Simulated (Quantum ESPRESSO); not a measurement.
**CaHBr under changes of volume**

One of the cells (19.625 Å³/atom); the others are scaled copies at fixed shape and fractional positions:

```
CELL_PARAMETERS angstrom
3.85800 0.00000 0.00000
0.00000 3.85800 0.00000
0.00000 0.00000 7.91100
ATOMIC_POSITIONS crystal
Br 0.50000 0.00000 0.33000
Br 0.00000 0.50000 0.67000
Ca 0.50000 0.00000 0.86000
Ca 0.00000 0.50000 0.14000
H 0.50000 0.50000 0.00000
H 0.00000 0.00000 0.00000
```

```yaml
Program: Quantum ESPRESSO 7.5
Functional: PBE
Potentials_or_basis: SSSP 1.3 efficiency PBE
Cutoff: 816 eV
Density_cutoff: 6531 eV
k_mesh: 7 × 7 × 4
Occupations: fermi-dirac, width 0.05 eV
Spin: no spin polarisation
```

```csv
volume (Å³/atom),energy over the lowest point (meV/atom),pressure (GPa),gap on the mesh (eV)
18.447,23.14,4.3,3.83
18.840,13.95,3.2,3.82
19.232,?,?,?
19.625,2.86,1.4,3.80
20.017,0.50,0.6,3.79
20.410,0.00,-0.2,3.78
20.802,1.19,-0.8,3.76
```

**Question.** What does the run at 19.232 Å³/atom give?

**Answer.** Energy over the lowest point 7.27 meV/atom; pressure 2.2 GPa; gap on the mesh 3.81 eV.

Worked out: A Birch-Murnaghan fit of order 3 (a polynomial in V^(-2/3)) to the other rows has its minimum at 20.32 Å³/atom with B0 = V·E''(V) = 36 GPa and B' = 4.0 at fixed shape and positions, which overstates the stiffness. It gives 7.28 meV/atom at 19.232 Å³/atom, against the run's 7.27, and -dE/dV = 2.2 GPa, against 2.2. A straight line through the other rows of the gap, of slope -0.55 eV per unit of ln V, gives 3.81 eV, against the run's 3.81.

Energies are extrapolated to zero smearing.

Caveats: an odd mesh through Γ misses points on the zone boundary, where band edges often lie. Spin-orbit coupling on Br is left out.

Time and hardware: 7 timed runs behind this (PBE single point; inputs of 6 atoms) took 24 to 26 s of wall time each (median 25 s), on 2 MPI ranks of AMD EPYC 9R45 (Zen 5). Launch command: `OMP_NUM_THREADS=1 mpirun -n 2 pw.x -nk 2 -in pw.in > pw.out`. The hosts were shared with other jobs, which can slow a run.
